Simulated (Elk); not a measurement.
Something may be wrong with this Elk 11.2.3 (patched build) calculation of LaMg.

Contents of elk.in:

```
tasks
  0
xctype
  22

rgkmax
  8.0

gmaxvr
  14.0

lmaxapw
  9

lmaxo
  8

nrmtscf
  1.5

nempty
  8

epspot
  1e-06

epsengy
  1e-05

maxscl
  80

stype
  3

swidth
  0.003674932

tforce
  .true.

sppath
  './'

avec
  7.52163720960 -0.07749010947 -0.00138705898
  -0.07749010947 7.46827890274 -0.10847783846
  -0.00138705898 -0.10847783846 7.49084979158

atoms
  2
  'La.in'
  1
  0.5000000000 0.5000000000 0.5000000000   0.000 0.000 0.000
  'Mg.in'
  1
  0.0000000000 0.0000000000 0.0000000000   0.000 0.000 0.000

ngridk
  5 5 5
```

Contents of La.in:

```
 'La'                                       : spsymb
 'lanthanum'                                : spname
  -57.0000                                  : spzn
   253209.2366                              : spmass
  0.264906E-06    2.8000    51.9000    700    : rminsp, rmt, rmaxsp, nrmt
  19                                        : nstsp
   1   0   1   2.00000  T                   : nsp, lsp, ksp, occsp, spcore
   2   0   1   2.00000  T
   2   1   1   2.00000  T
   2   1   2   4.00000  T
   3   0   1   2.00000  T
   3   1   1   2.00000  T
   3   1   2   4.00000  T
   3   2   2   4.00000  T
   3   2   3   6.00000  T
   4   0   1   2.00000  T
   4   1   1   2.00000  T
   4   1   2   4.00000  T
   4   2   2   4.00000  T
   4   2   3   6.00000  T
   5   0   1   2.00000  F
   5   1   1   2.00000  F
   5   1   2   4.00000  F
   5   2   2   1.00000  F
   6   0   1   2.00000  F
   1                                        : apword
    0.1500   0  F                           : apwe0, apwdm, apwve
   0                                        : nlx
  6    : nlorb
   0   2                                    : lorbl, lorbord
    0.1500   0  F                           : lorbe0, lorbdm, lorbve
    0.1500   1  F
   1   2                                    : lorbl, lorbord
    0.1500   0  F                           : lorbe0, lorbdm, lorbve
    0.1500   1  F
   2   2                                    : lorbl, lorbord
    0.1500   0  F                           : lorbe0, lorbdm, lorbve
    0.1500   1  F
   0   2                                    : lorbl, lorbord
    0.1500   0  F                           : lorbe0, lorbdm, lorbve
   -1.4321   0  T
   1   2                                    : lorbl, lorbord
    0.1500   0  F                           : lorbe0, lorbdm, lorbve
   -0.7953   0  T
   3   2
    0.5000   0  F
    0.5000   1  F
```

File Mg.in:

```
 'Mg'                                       : spsymb
 'magnesium'                                : spname
  -12.0000                                  : spzn
   44305.30466                              : spmass
  0.577350E-06    2.2000    43.7580    400    : rminsp, rmt, rmaxsp, nrmt
   5                                        : nstsp
   1   0   1   2.00000  T                   : nsp, lsp, ksp, occsp, spcore
   2   0   1   2.00000  F
   2   1   1   2.00000  F
   2   1   2   4.00000  F
   3   0   1   2.00000  F
   1                                        : apword
    0.1500   0  F                           : apwe0, apwdm, apwve
   0                                        : nlx
  5    : nlorb
   0   2                                    : lorbl, lorbord
    0.1500   0  F                           : lorbe0, lorbdm, lorbve
    0.1500   1  F
   1   2                                    : lorbl, lorbord
    0.1500   0  F                           : lorbe0, lorbdm, lorbve
    0.1500   1  F
   0   2                                    : lorbl, lorbord
    0.1500   0  F                           : lorbe0, lorbdm, lorbve
   -2.9139   0  T
   1   2                                    : lorbl, lorbord
    0.1500   0  F                           : lorbe0, lorbdm, lorbve
   -1.7134   0  T
   2   2
    0.3000   0  F
    0.3000   1  F
```

Potentials or basis: APW+lo.

Command:

```sh
$ OMP_NUM_THREADS=4 elk
```

Output:

```text
┌─────────────────────────────────┐
│ Elk code version 11.2.3 started │
└─────────────────────────────────┘

Error(readinput): error reading tasks
(blank line required after tasks block)
```

Problem. Diagnose the run.

Solution. The program refused the input. The input holds a flaw that was put in on purpose: no blank line after the tasks block.

Cost: the PBEsol single point behind this (2 atoms in its input) lasted 0.02 s of wall time on 4 threads of Intel Xeon Platinum 8259CL (Skylake/Cascade Lake). The host was shared with other jobs, which can slow a run.
